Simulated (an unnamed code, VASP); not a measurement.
GaSe: VASP beside the unnamed code

The input INCAR:

```
  PREC = Accurate
  ENCUT = 520
  EDIFF = 1E-6
  ISMEAR = 0
  SIGMA = 0.02
  LREAL = False
  LASPH = True
  NELM = 100
  ALGO = Fast
  ISIF = 2
  LWAVE = False
  LCHARG = False
  GGA = PS
  NBANDS = 27
```

Contents of KPOINTS:

```
Automatic mesh
0
Gamma
  9 9 9
```

POSCAR

```
GaSe
1.0
    1.9204728920      1.1087855412      8.5975437891
   -1.9204728920      1.1087855412      8.5975437891
    0.0000000000     -2.2175710823      8.5975437891
Ga Se
2 2
Direct
    0.9657745503      0.9657745503      0.9657745503
    0.0518374216      0.0518374216      0.0518374216
    0.2363334368      0.2363334368      0.2363334368
    0.4120545912      0.4120545912      0.4120545912
```

Input for the unnamed code:

```yaml
crystal:
  lattice:
    - [1.920472892, 1.1087855412, 8.5975437891]
    - [-1.920472892, 1.1087855412, 8.5975437891]
    - [0.0, -2.2175710823, 8.5975437891]
  atoms:
    - { symbol: Ga, position: [0.9657745503, 0.9657745503, 0.9657745503] }
    - { symbol: Ga, position: [0.0518374216, 0.0518374216, 0.0518374216] }
    - { symbol: Se, position: [0.2363334368, 0.2363334368, 0.2363334368] }
    - { symbol: Se, position: [0.4120545912, 0.4120545912, 0.4120545912] }
basis:
  ecutwfc: 420
kpoints:
  mp_grid: { grid: [9, 9, 9] }
hamiltonian:
  xc: pbesol
scf:
  occupations: { method: gaussian, width: 0.02 }
output:
  forces: true
  stress: true
  eigenvalues: true
```

Alike in both runs: task single point; functional PBEsol; k mesh 9 × 9 × 9; occupations gaussian, width 0.02 eV; no spin polarisation.

|  | VASP | unnamed code |
| --- | --- | --- |
| version | VASP 6.6.1 | unnamed code |
| potentials or method | VASP PAW PBE potentials, release 64 (Ga_d, Se) | scalar-relativistic, plane waves, PAW |
| plane-wave cutoff (eV) | 520 | 420 |
| valence electrons in the cell | 38 | 58 |

```tsv
	VASP	unnamed code	unnamed code less VASP
gap on the k mesh at the Fermi level (eV)	none	none	-
pressure (GPa)	2.1	2.1	-0.08
largest component of the traceless stress (GPa)	0.96	0.99	+0.023
rms of the force components (eV/Å)	1.881	1.884	+0.0036
```

Atom by atom the forces differ by 0.007 eV/Å (rms over components). A gap of «none» marks a metal or a gap that the smearing closes. The two sets of potentials don't hold the same shells in valence.

Caveats: the PAW data sets were made with another functional, which shifts forces and pressure a little (VASP).

How long it took:

|  | VASP | unnamed code |
| --- | --- | --- |
| wall time | not given | 27 s |
| run on | 1 core | 1 thread |
| processor | Intel Xeon 6975P-C (Granite Rapids) | not recorded |
| launch command | `mpirun -np 1 vasp_std > vasp.out` | `dft run input.yaml --threads 1 --pin off --max-ram 1331MiB --backend cpu --events-out ev --progress --plain --runs-dir out` |

Each run was timed once on a shared host, so it is rough. A time includes anything else that the run computed. The unnamed code was a development build.
